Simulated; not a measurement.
The system is WO3.

```
W O
1.0
     5.30310    0.00000    0.00000
     0.00000    5.30310    0.00000
     0.00000    0.00000    3.93480
W O
2 6
Direct
  0.00000 0.50000 0.06640
  0.50000 0.00000 0.93360
  0.00000 0.50000 0.50600
  0.50000 0.00000 0.49400
  0.25000 0.25000 0.00000
  0.75000 0.25000 0.00000
  0.75000 0.75000 0.00000
  0.25000 0.75000 0.00000
```

Base run:

| Property | Result |
| --- | --- |
| Program | unnamed code |
| Functional | BLYP |
| Potentials or basis | built-in PAW |
| Cutoff | 420 eV (not typed: the program's choice for these potentials) |
| k mesh | 5 × 5 × 7 |
| Occupations | fermi-dirac, width 0.05 eV |
| Spin | no spin polarisation |

Its results: band gap on the k mesh 0.69 eV, indirect (least direct gap 0.70 eV); pressure 12.4 GPa; largest force 1.378 eV/Å.

The run is repeated on the same cell with these changes: functional from BLYP to PBE; k mesh from 5 × 5 × 7 to 4 × 4 × 5. What comes out?

Band gap on the k mesh 0.65 eV, indirect (least direct gap 0.65 eV); pressure 7.6 GPa; largest force 1.052 eV/Å.

Several settings changed at once, so the effect can't be laid on one alone.

Caveats: spin-orbit coupling is left out, which moves the levels of the heavy elements; the cell was measured hot, at 1200 K; forces of over 1 eV/Å show positions far from the minimum, so gaps and moduli don't describe the material at rest; the PAW data sets come from PBE, with cores solved anew for the run's functional, which leaves a small shift of forces and pressure (some runs); odd divisions of the mesh miss points on the zone boundary, where band edges often lie, so the gap on the mesh can be too wide (some runs).

Wall-clock times with 8 atoms in the input: PBE single point, 1.1 s; BLYP band structure, 5.5 s. They ran on 4 threads of Arm Neoverse V2. Launch command: `dft run input.yaml --threads 4 --pin off --max-ram 11264MiB --backend cpu --events-out ev --progress --plain --runs-dir out`. The times give a sense of scale, and aren't a controlled comparison. The hosts were shared, and the program was a development build.
